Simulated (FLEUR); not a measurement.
# NbB2 (P1) in FLEUR: convergence with Kmax

Aim: find how far Kmax must go before the results for NbB2 settle, at LDA. This setting moves, with any that are tied to it; all else stays.

Everything below comes from runs of FLEUR MaX-R8.1 (later development tree). Logs are shortened: lines on timing, memory, paths and dates and some standing lists are left out, and cuts for length are marked.

### 1 The cell of the first run

The typed cell holds 3 atoms: a = 3.086 Å, b = 3.086 Å, c = 3.306 Å, α = 90.00°, β = 90.00°, γ = 120.00°.

The cell isn't the ideal one: atoms moved at random.

### 2 With Kmax 2.6

Input file inp.xml:

```xml
<?xml version="1.0" encoding="UTF-8" standalone="no"?>
<fleurInput fleurInputVersion="0.39">
   <comment>
      NbB2                                                                                                
   </comment>
   <calculationSetup>
      <cutoffs Kmax="2.6" Gmax="16.5" GmaxXC="16.5" numbands="0"/>
      <scfLoop itmax="60" minDistance="0.00001" maxIterBroyd="15" imix="Anderson" alpha="0.05" precondParam="0.0" spinf="2.0" sdNocoIR="T"/>
      <coreElectrons ctail="T" frcor="F" kcrel="0" coretail_lmax="0"/>
      <xcFunctional name="vwn" relativisticCorrections="F"/>
      <magnetism jspins="1"/>
      <soc l_soc="F" theta="0.0" phi="0.0" spav="F"/>
      <expertModes spex="0" secvar="F"/>
      <geometryOptimization l_f="T" forcealpha="1.0" forcemix="BFGS" epsdisp="0.0005" epsforce="0.0002"/>
      <ldaU l_linMix="F" mixParam="0.05" spinf="1.0"/>
   </calculationSetup>
   <cell>
      <bzIntegration valenceElectrons="19.0" mode="hist" fermiSmearingEnergy="0.00183747">
         <kPointListSelection listName="default-1"/>
         <!-- k-points included here -->
         <xi:include xmlns:xi="http://www.w3.org/2001/XInclude" href="kpts.xml"> </xi:include>
      </bzIntegration>
      <!-- symmetry operations included here -->
      <xi:include xmlns:xi="http://www.w3.org/2001/XInclude" href="sym.xml"> </xi:include>
      <bulkLattice scale="1.0">
         <bravaisMatrix>
            <row-1>    5.8316948205155992     0.0000000000000000     0.0000000000000000</row-1>
            <row-2>   -2.9158474102577996     5.0503958617247457     0.0000000000000000</row-2>
            <row-3>    0.0000000000000000     0.0000000000000000     6.2474345679275993</row-3>
         </bravaisMatrix>
      </bulkLattice>
   </cell>
   <atomSpecies>
      <species name="Niobium (Nb)" element="Nb" atomicNumber="41">
         <mtSphere radius="2.64" gridPoints="879" logIncrement="0.015"/>
         <atomicCutoffs lmax="10" lnonsphr="10"/>
         <electronConfig flipSpins="F">
            <coreConfig>(1s1/2) (2s1/2) (2p1/2) (2p3/2) (3s1/2) (3p1/2) (3p3/2) (3d3/2) (3d5/2)</coreConfig>
            <valenceConfig>(4s1/2) (4p1/2) (4p3/2) (5s1/2) (4d3/2) (4d5/2)</valenceConfig>
            <stateOccupation state="(5s1/2)" spinUp="0.500000" spinDown="0.500000"/>
            <stateOccupation state="(4d3/2)" spinUp="0.800000" spinDown="0.800000"/>
            <stateOccupation state="(4d5/2)" spinUp="1.200000" spinDown="1.200000"/>
         </electronConfig>
         <energyParameters s="5" p="5" d="4" f="4"/>
         <lo type="SCLO" l="0" n="4" eDeriv="0"/>
         <lo type="SCLO" l="1" n="4" eDeriv="0"/>
         <lo type="SCLO" l="1" n="4" eDeriv="1"/>
         <lo type="SCLO" l="2" n="4" eDeriv="2"/>
         <lo type="SCLO" l="3" n="4" eDeriv="2"/>
      </species>
      <species name="Boron (B)" element="B" atomicNumber="5">
         <mtSphere radius="1.5" gridPoints="499" logIncrement="0.02"/>
         <atomicCutoffs lmax="8" lnonsphr="8"/>
         <electronConfig flipSpins="F">
            <coreConfig>(1s1/2)</coreConfig>
            <valenceConfig>(2s1/2) (2p1/2) (2p3/2)</valenceConfig>
            <stateOccupation state="(2p1/2)" spinUp="0.166667" spinDown="0.166667"/>
            <stateOccupation state="(2p3/2)" spinUp="0.333333" spinDown="0.333333"/>
         </electronConfig>
         <energyParameters s="2" p="2" d="3" f="4"/>
         <lo type="SCLO" l="0" n="2" eDeriv="2"/>
         <lo type="SCLO" l="1" n="2" eDeriv="2"/>
         <lo type="SCLO" l="2" n="3" eDeriv="2"/>
      </species>
   </atomSpecies>
   <atomGroups>
      <atomGroup species="Niobium (Nb)">
         <relPos label="                   1">-.0018930000 -.0058310000 .0104350000</relPos>
         <force calculate="T" relaxXYZ="TTT"/>
      </atomGroup>
      <atomGroup species="Boron (B)">
         <relPos label="                   2">-.3396420000 .3300920000 .4948110000</relPos>
         <force calculate="T" relaxXYZ="TTT"/>
      </atomGroup>
      <atomGroup species="Boron (B)">
         <relPos label="                   3">.3403960000 -.3444740000 -.4819450000</relPos>
         <force calculate="T" relaxXYZ="TTT"/>
      </atomGroup>
   </atomGroups>
   <output dos="F" band="F" slice="F">
      <checks vchk="F" cdinf="F"/>
      <bandDOS minEnergy="-.5*Htr" maxEnergy="0.5*Htr" sigma="0.015" storeEVData="T"/>
      <vacuumDOS vacdos="F" integ="F" star="F" nstars="0" locx1="0.0" locy1="0.0" locx2="0.0" locy2="0.0" nstm="0" tworkf="0.0"/>
      <unfoldingBand unfoldBand="F" supercellX="1" supercellY="1" supercellZ="1"/>
      <plotting iplot="0" polar="F">
         <plot TwoD="T" vec1="  1.0  0.0  0.0" vec2="  0.0  1.0  0.0" vec3="  0.0  0.0  1.0" zero="  0.0  0.0  0.0" file="plot"/>
      </plotting>
      <chargeDensitySlicing numkpt="0" minEigenval="0.0" maxEigenval="0.0" nnne="0" pallst="F"/>
      <specialOutput eonly="F"/>
      <moessbauerParams electricFieldGradient="T" isomerShift="T" coreHyperfine="T" valenceHyperfine="T"/>
      <magneticCircularDichroism mcd="F" energyLo="-10.0" energyUp="0.0"/>
   </output>
  <!-- We include the file relax.xml here to enable relaxations (see documentation) -->
  <xi:include xmlns:xi="http://www.w3.org/2001/XInclude" href="relax.xml"> <xi:fallback/> </xi:include>
</fleurInput>
```

Input file crystal.txt:

```
NbB2
&input cartesian=F /
3.0860000000  0.0000000000  0.0000000000
-1.5430000000  2.6725543961  0.0000000000
0.0000000000  0.0000000000  3.3060000000
1.8897261246
1.0 1.0 1.0

3
41 -0.0018930000  -0.0058310000  0.0104350000
5 0.6603580000  0.3300920000  0.4948110000
5 0.3403960000  0.6555260000  0.5180550000

&kpt div1=4 div2=4 div3=4 gamma=T /
```

Potentials or basis: all-electron, FLAPW.

Launch:

```
$ inpgen -f crystal.txt -profile fastHighL
$ # inp.xml edited to the form shown
$ fleur_MPI
```

Wall time 4.5 min (1 thread of Arm Neoverse N1, shared host); peak memory 0.21 GiB.

What came out:

| Quantity | Value |
| --- | --- |
| Free energy | -105191.6721 eV |
| Largest force | 0.795 eV/Å |
| Band gap on the k mesh | none (metal or under the smearing width) |
| Valence electrons inside the program's atomic spheres | Nb 11.76; B 1.30 (radii Nb 2.64, B 1.5 bohr) |

### 3 With Kmax 3

Changes to inp.xml since step 2:

```diff
@@ -6,3 +6,3 @@
    <calculationSetup>
-      <cutoffs Kmax="2.6" Gmax="16.5" GmaxXC="16.5" numbands="0"/>
+      <cutoffs Kmax="3.0" Gmax="16.5" GmaxXC="16.5" numbands="0"/>
       <scfLoop itmax="60" minDistance="0.00001" maxIterBroyd="15" imix="Anderson" alpha="0.05" precondParam="0.0" spinf="2.0" sdNocoIR="T"/>
```

crystal.txt is that of step 2.

Potentials or basis: all-electron, FLAPW.

Launch:

```
$ inpgen -f crystal.txt -profile fastHighL
$ # inp.xml edited to the form shown
$ fleur_MPI
```

It took 4.6 min on 1 thread of Arm Neoverse N1, shared host; peak memory 0.22 GiB.

What came out:

```
Free energy                                           : -105192.9591 eV
Largest force                                         : 0.797 eV/Å
Band gap on the k mesh                                : none (metal or under the smearing width)
Valence electrons inside the program's atomic spheres : Nb 11.79; B 1.34 (radii Nb 2.64, B 1.5 bohr)
```

### 4 With Kmax 3.4

Changes to inp.xml since step 3:

```diff
@@ -6,3 +6,3 @@
    <calculationSetup>
-      <cutoffs Kmax="3.0" Gmax="16.5" GmaxXC="16.5" numbands="0"/>
+      <cutoffs Kmax="3.4" Gmax="16.5" GmaxXC="16.5" numbands="0"/>
       <scfLoop itmax="60" minDistance="0.00001" maxIterBroyd="15" imix="Anderson" alpha="0.05" precondParam="0.0" spinf="2.0" sdNocoIR="T"/>
```

crystal.txt is that of step 3.

Launch:

```
$ inpgen -f crystal.txt -profile fastHighL
$ # inp.xml edited to the form shown
$ fleur_MPI
```

It took 4.7 min on 1 thread of Arm Neoverse N1, shared host; peak memory 0.22 GiB.

Results:

* Free energy: -105193.4680 eV
* Largest force: 0.857 eV/Å
* Band gap on the k mesh: none (metal or under the smearing width)
* Valence electrons inside the program's atomic spheres: Nb 11.79; B 1.37, 1.36 (radii Nb 2.64, B 1.5 bohr)

### 5 With Kmax 3.8

Changes to inp.xml since step 4:

```diff
@@ -6,3 +6,3 @@
    <calculationSetup>
-      <cutoffs Kmax="3.4" Gmax="16.5" GmaxXC="16.5" numbands="0"/>
+      <cutoffs Kmax="3.8" Gmax="16.5" GmaxXC="16.5" numbands="0"/>
       <scfLoop itmax="60" minDistance="0.00001" maxIterBroyd="15" imix="Anderson" alpha="0.05" precondParam="0.0" spinf="2.0" sdNocoIR="T"/>
```

crystal.txt is that of step 4.

Launch:

```
$ inpgen -f crystal.txt -profile fastHighL
$ # inp.xml edited to the form shown
$ fleur_MPI
```

It took 5 min on 1 thread of Arm Neoverse N1, shared host; peak memory 0.22 GiB.

What came out:

* Free energy: -105193.5962 eV
* Largest force: 0.860 eV/Å
* Band gap on the k mesh: none (metal or under the smearing width)
* Valence electrons inside the program's atomic spheres: Nb 11.79; B 1.37 (radii Nb 2.64, B 1.5 bohr)

### 6 With Kmax 4.2

Changes to inp.xml since step 5:

```diff
@@ -6,3 +6,3 @@
    <calculationSetup>
-      <cutoffs Kmax="3.8" Gmax="16.5" GmaxXC="16.5" numbands="0"/>
+      <cutoffs Kmax="4.2" Gmax="16.5" GmaxXC="16.5" numbands="0"/>
       <scfLoop itmax="60" minDistance="0.00001" maxIterBroyd="15" imix="Anderson" alpha="0.05" precondParam="0.0" spinf="2.0" sdNocoIR="T"/>
```

crystal.txt is that of step 5.

Potentials or basis: all-electron, FLAPW.

Launch:

```
$ inpgen -f crystal.txt -profile fastHighL
$ # inp.xml edited to the form shown
$ fleur_MPI
```

It took 5.3 min on 1 thread of Arm Neoverse N1, shared host; peak memory 0.22 GiB.

What came out:

```
Free energy                                           : -105193.6408 eV
Largest force                                         : 0.860 eV/Å
Band gap on the k mesh                                : none (metal or under the smearing width)
Valence electrons inside the program's atomic spheres : Nb 11.79; B 1.38 (radii Nb 2.64, B 1.5 bohr)
```

### 7 With Kmax 4.6

Changes to inp.xml since step 6:

```diff
@@ -6,3 +6,3 @@
    <calculationSetup>
-      <cutoffs Kmax="4.2" Gmax="16.5" GmaxXC="16.5" numbands="0"/>
+      <cutoffs Kmax="4.6" Gmax="16.5" GmaxXC="16.5" numbands="0"/>
       <scfLoop itmax="60" minDistance="0.00001" maxIterBroyd="15" imix="Anderson" alpha="0.05" precondParam="0.0" spinf="2.0" sdNocoIR="T"/>
```

crystal.txt is that of step 6.

Launch:

```
$ inpgen -f crystal.txt -profile fastHighL
$ # inp.xml edited to the form shown
$ fleur_MPI
```

It took 6 min on 1 thread of Arm Neoverse N1, shared host; peak memory 0.22 GiB.

What came out:

```
Free energy                                           : -105193.6536 eV
Largest force                                         : 0.859 eV/Å
Band gap on the k mesh                                : none (metal or under the smearing width)
Valence electrons inside the program's atomic spheres : Nb 11.79; B 1.38 (radii Nb 2.64, B 1.5 bohr)
```

### 8 With Kmax 5

Changes to inp.xml since step 7:

```diff
@@ -6,3 +6,3 @@
    <calculationSetup>
-      <cutoffs Kmax="4.6" Gmax="16.5" GmaxXC="16.5" numbands="0"/>
+      <cutoffs Kmax="5.0" Gmax="16.5" GmaxXC="16.5" numbands="0"/>
       <scfLoop itmax="60" minDistance="0.00001" maxIterBroyd="15" imix="Anderson" alpha="0.05" precondParam="0.0" spinf="2.0" sdNocoIR="T"/>
```

crystal.txt is that of step 7.

Launch:

```
$ inpgen -f crystal.txt -profile fastHighL
$ # inp.xml edited to the form shown
$ fleur_MPI
```

Run time: 7 min. Hardware: 1 thread of Arm Neoverse N1, shared host; peak memory 0.22 GiB.

Results:

* Free energy: -105193.6580 eV
* Largest force: 0.859 eV/Å
* Band gap on the k mesh: none (metal or under the smearing width)
* Valence electrons inside the program's atomic spheres: Nb 11.79; B 1.38 (radii Nb 2.64, B 1.5 bohr)

(Part 1 of 2 ends here.)
